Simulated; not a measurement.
O-17 fingerprints of the forms of Na4Al3Si3ClO12

The numbers come from a DFT calculation (PBE, plane waves and PAW, scalar-relativistic, 420 eV cutoff). Q(O-17) = -25.58 mb, I = 5/2. The cells come from the Materials Project (computed, not necessarily observed phases), with the atoms as given. Calculated pressures reach 4 GPa in size and forces 0.3 eV/Å in them. Spin–orbit coupling is left out.

(1) Rank the structures by their largest O-17 |C_Q|, smallest first.
A. C2, 23 atoms in the cell run; O sites: (1) 2 Al at 1.72–1.73 Å, angle 136°; also 1 Na at 2.28 Å. (2) 1 Si at 1.63 Å, 1 Al at 1.77 Å, angle 139°; also 2 Na at 2.39–3.10 Å. (3) 2 Si at 1.66–1.68 Å, angle 141°; also 2 Na at 2.48–3.15 Å. (4) 1 Si at 1.63 Å, 1 Al at 1.79 Å, angle 141°; also 2 Na at 2.49–3.05 Å. (5) 1 Si at 1.63 Å, 1 Al at 1.77 Å, angle 138°; also 2 Na at 2.36–3.13 Å. (6) 1 Si at 1.62 Å, 1 Al at 1.77 Å, angle 136°; also 2 Na at 2.30–3.16 Å.
B. P-43n, 46 atoms in the cell run; O site: 1 Si at 1.62 Å, 1 Al at 1.74 Å, angle 137°; also 2 Na at 2.33–3.10 Å

## Answers

(1) B (3.74 MHz), A (5.53 MHz).

Time and hardware: of two timed runs behind this (inputs of 23 to 46 atoms), the shorter took 1.8 min of wall time and the longer 2.1 min, on one thread of Arm Neoverse V1. The hosts were shared, so the times are rough. The program was a development build.
